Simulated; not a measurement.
## Run on GdS (Fm-3m) — spiral at q = 0

Level of theory: DFT, PBE, all-electron LAPW, scalar-relativistic.

Command: `dft run input.yaml --threads 2 --pin off --max-ram 4096MiB --backend cpu --events-out ev --progress --plain --runs-dir out`

```yaml
crystal:
  lattice:
    - [0.0, 2.7955983963, 2.7955983963]
    - [2.7955983963, 0.0, 2.7955983963]
    - [2.7955983963, 2.7955983963, 0.0]
  atoms:
    - { symbol: Gd, position: [0.0, 0.0, 0.0], spin: 6.7, spin_axis: [1.0, 0.0, 0.0] }
    - { symbol: S, position: [0.5, 0.5, 0.5] }
magnetization:
  noncollinear: true
  spin_spiral: { q: [0.0, 0.0, 0.0] }
kpoints:
  mp_grid: { grid: [10, 10, 10] }
scf:
  occupations: { method: fermi_dirac, width: 0.05 }
hamiltonian:
  xc: pbe
  pseudopotentials: { kind: all_electron, lapw: { basis_error: 0.001 } }
output:
  eigenvalues: false
```

The program prints:

```
settings of this run that can trade accuracy for cost: output.eigenvalues: false. Do not mix this run's numbers with those of runs without the same settings; the input reference describes each key
LAPW: plane waves up to 7.379 Å⁻¹, error target 1.0e-3 eV per atom; small_component_spin mean_spin; S in spheres of 1.198 Å, 14 of its electrons in bands, Dirac shells []; Gd in spheres of 1.598 Å, 34 of its electrons in bands, Dirac shells [] (how accurate: hamiltonian.pseudopotentials.lapw.basis_error, Limitations)
band count auto-derived: 62 (N_el = 48.0; filled up to band 48; 58 by the electrons, moments and atoms)
Engine: dft
Pseudopotentials: kind: all_electron
Pseudopotential: Gd, LAPW, valence charge 34, lapw/all_electron/scalar/gaussian/Gd, Koelling and Harmon's equation, gaussian nucleus
Pseudopotential: S, LAPW, valence charge 14, lapw/all_electron/scalar/gaussian/S, Koelling and Harmon's equation, gaussian nucleus
Functional definition: PBE
  parameter kappa = 0.804
  parameter beta = 0.06672455060314922
  exchange = pbe_x(kappa = kappa, mu = beta*pi^2/3)
  correlation = pbe_c(beta = beta)
Crystal: 2 atoms, lattice volume = 43.697 Å³
Basis set: ecut = 207.43819124938182 eV, 307 PW (Γ), exchange–correlation at level 2
Bands: 62, of which v1, the nominal top of the filled ones, is band 48 counted from 1 (47 counted from 0)
Symmetry: 48 space group operations
k-points: 47 of 1000
Spin spiral: q = (0, 0, 0) of the reciprocal vectors; moments are told in the frame that turns with it, a site's in that at the site
Non-local potential: Gd, projectors of the file, none
Non-local potential: S, projectors of the file, none
Initial density: superposition of atomic densities (chi_scale 0.1, normalization cell, long waves kept (reshape's long-wave potential 0.00 eV rms))
Starting moments: Σ|m| = 6.7 μB on 1 of 2 sites
Initial wavefunctions: plane waves of lowest kinetic energy (no species holds an atomic orbital)
Functional: x = pbe(κ = 0.804, μ = 0.2195149727645171), c = pbe(β = 0.06672455060314922)
iter 1 solved again at ethr=8.37e-4 eV; its pass at ethr=1.00e-1 eV (dr2=4.02e-1 eV) is discarded
SCF iter   1: F=—  HF=-317560.500648 eV  |F-HF|=—  |Δ(HF+E_count)|=         —  Δρ=2.29e-2  dr2=4.02e-1  dr2_m=7.60e-3  ethr=8.37e-4  |M|=6.40e0 ∫|m|=6.49e0 μB  β_m=0.30  ⟨swp⟩=2.2  Hψ=18091  notcnv=0
preconditioner: auto → Kerker (q_TF=auto, 2.771 Å⁻¹)  [metal: Δε(μ)=0.006 eV  Ē_g=11.709 eV  σ=0.050 eV  W_gap=0.03  n_scr=14 (ndim 8)  ℏωp=26.3 eV  f_vac=0.000  D(μ)=5.84/eV (n_scr^D=88)]
spin=Noncollinear: Kerker preconditioning applied to the charge; magnetization (m_x, m_y, m_z) channels mix plain (no charge-response kernel on spin).
SCF iter   2: F=—  HF=-317560.564825 eV  |F-HF|=—  |Δ(HF+E_count)|=   6.42e-2  Δρ=2.59e-2  dr2=6.06e-1  dr2_m=1.75e-2  ethr=8.37e-4  |M|=6.99e0 ∫|m|=7.03e0 μB  β_m=1.00  ⟨swp⟩=3.0  Hψ=9650  notcnv=0
SCF iter   3: F=—  HF=-317560.210776 eV  |F-HF|=—  |Δ(HF+E_count)|=   3.54e-1  Δρ=1.94e-2  dr2=3.42e-1  dr2_m=3.34e-4  ethr=8.37e-4  |M|=6.92e0 ∫|m|=6.99e0 μB  β_m=0.30  ⟨swp⟩=2.0  Hψ=8861  notcnv=0
SCF iter   4: F=—  HF=-317560.278656 eV  |F-HF|=—  |Δ(HF+E_count)|=   6.79e-2  Δρ=1.55e-2  dr2=4.86e-2  dr2_m=2.40e-2  ethr=7.12e-4  |M|=6.48e0 ∫|m|=6.58e0 μB  β_m=0.30  ⟨swp⟩=2.1  Hψ=8819  notcnv=0
[...]
the basis was enlarged: its passes take 36.2 MiB over the memory plan, 2 of 2 planned eigensolver slots
[...]
Mixer restart at iter 11: flushing history
spin-set hold released at iteration 11 (site moments contracting): the magnetisation degrees of freedom join the quasi-Newton model from the next iteration; the mixer history was flushed
SCF iter  12: F=—  HF=-317560.136221 eV  |F-HF|=—  |Δ(HF+E_count)|=   1.66e-4  Δρ=1.14e-3  dr2=1.84e-6  dr2_m=1.30e-4  ethr=5.77e-9  |M|=6.76e0 ∫|m|=6.86e0 μB  β_m=0.65  ⟨swp⟩=3.0  Hψ=9437  notcnv=0
SCF iter  13: F=—  HF=-317560.136478 eV  |F-HF|=—  |Δ(HF+E_count)|=   2.56e-4  Δρ=1.03e-4  dr2=8.36e-6  dr2_m=1.06e-6  ethr=3.84e-9  |M|=6.75e0 ∫|m|=6.86e0 μB  β_m=0.48  ⟨swp⟩=3.9  Hψ=10227  notcnv=0
SCF iter  14: F=—  HF=-317560.136459 eV  |F-HF|=—  |Δ(HF+E_count)|=   1.90e-5  Δρ=1.05e-4  dr2=2.27e-7  dr2_m=1.11e-6  ethr=3.84e-9  |M|=6.75e0 ∫|m|=6.86e0 μB  β_m=0.47  ⟨swp⟩=3.0  Hψ=9330  notcnv=0
SCF iter  15: F=—  HF=-317560.136460 eV  |F-HF|=—  |Δ(HF+E_count)|=   1.64e-6  Δρ=6.37e-5  dr2=3.44e-7  dr2_m=4.06e-7  ethr=4.73e-10  |M|=6.75e0 ∫|m|=6.86e0 μB  β_m=0.74  ⟨swp⟩=3.1  Hψ=9547  notcnv=0
SCF iter  16: F=-317560.136463 eV  HF=-317560.136463 eV  |F-HF|=2.91e-8  |Δ(HF+E_count)|=   2.45e-6  Δρ=9.68e-6  dr2=7.96e-8  dr2_m=6.85e-9  ethr=4.73e-10  |M|=6.75e0 ∫|m|=6.86e0 μB  ⟨swp⟩=3.7  Hψ=9908  notcnv=0
SCF 1 converged in 16 iterations: F = -317560.136463 eV  dr2 = 7.96e-8
WARN: this state was not checked for a lower one beside it: the run's test of it (scf.lower_state_search) could not run behind this SCF: none is made under non-collinear spin (noncollinear)
SCF converged after 16 iterations
Magnetization: |M| = 6.7497 μB,  M = (+6.7497, +0.0000, +0.0000) μB
Absolute magnetization: 6.8563 μB (∫|m|)
  site 0: m = (+6.7960, +0.0000, +0.0000) μB, |m| = 6.7960 μB  (R = 1.60 Å)
  site 1: m = (-0.0331, -0.0000, +0.0000) μB, |m| = 0.0331 μB  (R = 1.20 Å)
Free energy (F): -317560.136463 eV
Harris-Foulkes:  -317560.136463 eV  (|F-HF|=2.91e-8)
Internal energy: -317560.122778 eV  (E = F + TS)
E sigma→0 (E₀):  -317560.129620 eV
Entropy (-TS):   -0.013685 eV (-6.843 meV/atom)
Fermi energy:    15.571975 eV
--- Per-component energies (eV) ---
  E_band       = -3898.762011
  E_kinetic    = 344285.903647
  E_xc         = -7506.230672
  E_electrostatic = -654339.795752  (all electrons and nuclei)
  E_smearing   = -0.013685  (= −TS)
  E_closure    = 0.000000  (closes the sum)
  E_atoms      = -317537.761254  (free atoms, spherical and without spin; not in F)
  Σ components = -317560.136463   (vs F -317560.136463, Δ=0.00e0)
  Basis errors (estimates in eV, not in F): energy 3.8e-4 per atom: plane waves 3.2e-4 (1.8e-4 summed), levels above the bands 2.0e-13, relativity 8.7e-8, radial functions 6.5e-5, core shells 1.2e-7; eigenvalues (radial functions only) 2.5e-6; not estimated: angular momenta, meshes, grids; target (lapw.basis_error) 1.0e-3; muffin-tin radii S 1.198 Å, Gd 1.598 Å
settings of this run that can trade accuracy for cost: output.eigenvalues: false. Do not mix this run's numbers with those of runs without the same settings; the input reference describes each key
```

Site moments (μB): Gd1 6.80, S2 -0.03. Cell moment 6.75 μB in the turning frame.

Without U a semilocal functional puts the f levels too near the Fermi level, which can change moments and the order of magnetic states; site and cell moments are spin moments. Spin–orbit coupling is left out although heavy atoms are present. In at least one run the program's final test of stability wasn't made or came to no verdict. With open f shells a run can end in a state that isn't the lowest. The magnetic state is the one that this cell and start allow. It needn't be the compound's measured order, which may need a larger cell or be absent.

It took 100 s on 2 threads of Arm Neoverse V2, on a shared host, peak memory 0.65 GiB.
